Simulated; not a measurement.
Crystal: LaAg.

```xyz
2
Lattice="3.7600 0.0000 0.0000 0.0000 3.7600 0.0000 0.0000 0.0000 3.7600" Properties=species:S:1:pos:R:3 pbc="T T T"
La    1.8800    1.8800    1.8800
Ag    0.0000    0.0000    0.0000
```

* Program: an electronic-structure code
* Task: relaxation of cell and atoms
* Functional: revPBE
* Potentials or basis: built-in PAW
* Cutoff: 420 eV (not typed: the program's choice for these potentials)
* k mesh: 7 × 7 × 7
* Occupations: fermi-dirac, width 0.05 eV
* Spin: no spin polarisation

At the start: volume 26.58 Å³/atom.

Problem. Where does the relaxation end?

Solution. It ends after 5 steps and the volume is 28.93 Å³/atom (+8.9 %); space group Pm-3m (No. 221, to 0.05 Å).

Step by step:
```tsv
step	energy change (eV)	largest force (eV/Å)	volume (Å³)
1	0.0000	0.0000	53.16
2	-0.0587	0.0000	59.14
3	-0.0626	0.0000	58.03
4	-0.0627	0.0000	57.86
5	-0.0633	0.0000	57.86
```

Final structure:
```cif
data_structure
_symmetry_space_group_name_H-M 'P 1'
_symmetry_Int_Tables_number 1
_cell_length_a 3.8679
_cell_length_b 3.8679
_cell_length_c 3.8679
_cell_angle_alpha 90.000
_cell_angle_beta 90.000
_cell_angle_gamma 90.000
_cell_volume 57.86
loop_
_atom_site_label
_atom_site_type_symbol
_atom_site_fract_x
_atom_site_fract_y
_atom_site_fract_z
_atom_site_occupancy
La1 La 0.50000 0.50000 0.50000 1
Ag1 Ag 0.00000 0.00000 0.00000 1
```

Caveat: the plane-wave basis is chosen anew once the cell has moved, so the energies of steps on either side of that aren't comparable; the PAW data sets come from PBE, with cores solved anew for the run's functional, which leaves a small shift of forces and pressure.

Run time: the revPBE cell relaxation behind this (2 atoms in its input) took 3.6 s of wall time on 2 threads of Arm Neoverse V2, with a peak memory of 0.34 GiB. The command was `dft run input.yaml --threads 2 --pin off --max-ram 5632MiB --backend cpu --events-out ev --progress --plain --runs-dir out`. The host was shared, and the program was a development build.
